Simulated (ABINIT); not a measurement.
Here is an ABINIT 10.8.3 (patched build) calculation.

run.abi

```
# Datasets
ndtset 2

# Pseudopotentials
pp_dirpath "./"
pseudos "Gd.LDA_PW-JTH.xml, Ag.LDA_PW-JTH.xml"

# Structure
acell 3.7479252799 3.7479252799 3.7479252799 Angstrom
rprim
     1.0000000000     0.0000000000     0.0000000000
     0.0000000000     1.0000000000     0.0000000000
     0.0000000000     0.0000000000     1.0000000000
ntypat 2
znucl 64 47
natom 2
typat 1 2
chkprim 0
chksymtnons 0
tolsym 1.0e-6
xred
            1/2            1/2            1/2
            0.0            0.0            0.0

# Plane-wave basis
ecut 16.0
pawecutdg 32.0

# k points
ngkpt 8 8 8
nshiftk 1
shiftk 0.0 0.0 0.0

# Exchange and correlation
ixc 7

# Bands and occupations
nband 28
occopt 3
tsmear 0.00499791

# Spin
nsppol 2
spinat
     0.0000000000     0.0000000000     7.0000000000
     0.0000000000     0.0000000000     0.0000000000

# DFT+U
usepawu 1
lpawu 3 2
upawu 8.0 5.3 eV
jpawu 0.5 0.5 eV
dmatpuopt 3

# SCF cycle
nstep 80

# Output
prteig 0
prtebands 0
prtwf 0
prtden 0
prtpot 0

# Dataset 1: ground state
kptopt1 1
tolvrs1 1.0e-11
prtwf1 1
tolwfr1 1.0e-14
nbdbuf1 4
nline1 6

# Dataset 2: response at q = 0 to atomic displacements
rfphon2 1
rfatpol2 1 2
rfdir2 1 1 1
getwfk2 1
kptopt2 2
nqpt2 1
qpt2 0.0 0.0 0.0
tolvrs2 1.0e-8
```

File mrgddb.in:

```
merged_DDB
GdAg
2
runo_DS1_DDB
runo_DS2_DDB
```

anaddb.abi

```
ddb_filepath "merged_DDB"
output_file "anaddb.abo"
outdata_prefix "ana"
asr 2
chneut 0
dipdip 0
dieflag 0
enunit 0
eivec 1
nph1l 1
qph1l 0.0 0.0 0.0 1.0
```

Potentials or basis: JTH PAW LDA v2.0.

The run is started by

```console
$ abinit run.abi > log 2>&1
$ mrgddb < mrgddb.in > mrgddb.log 2>&1
$ anaddb anaddb.abi > anaddb.log 2>&1
```

Estimate the highest phonon frequency at Γ.

80 cm⁻¹.

What does it give for the pressure?

-7.3 GPa.

Phonon frequencies in cm⁻¹ (negative: imaginary):
```tsv
q point	frequencies
(0.000, 0.000, 0.000)	0 0 0 80 80 80
```

Caveat: the cell is more than 3 GPa from zero pressure, which shifts response properties. The state reached can hang on the start; a lower one may exist.

The LDA+U phonon run behind this took 10 min on one thread of Intel Xeon Platinum 8488C (Sapphire Rapids). The host was shared with other jobs.
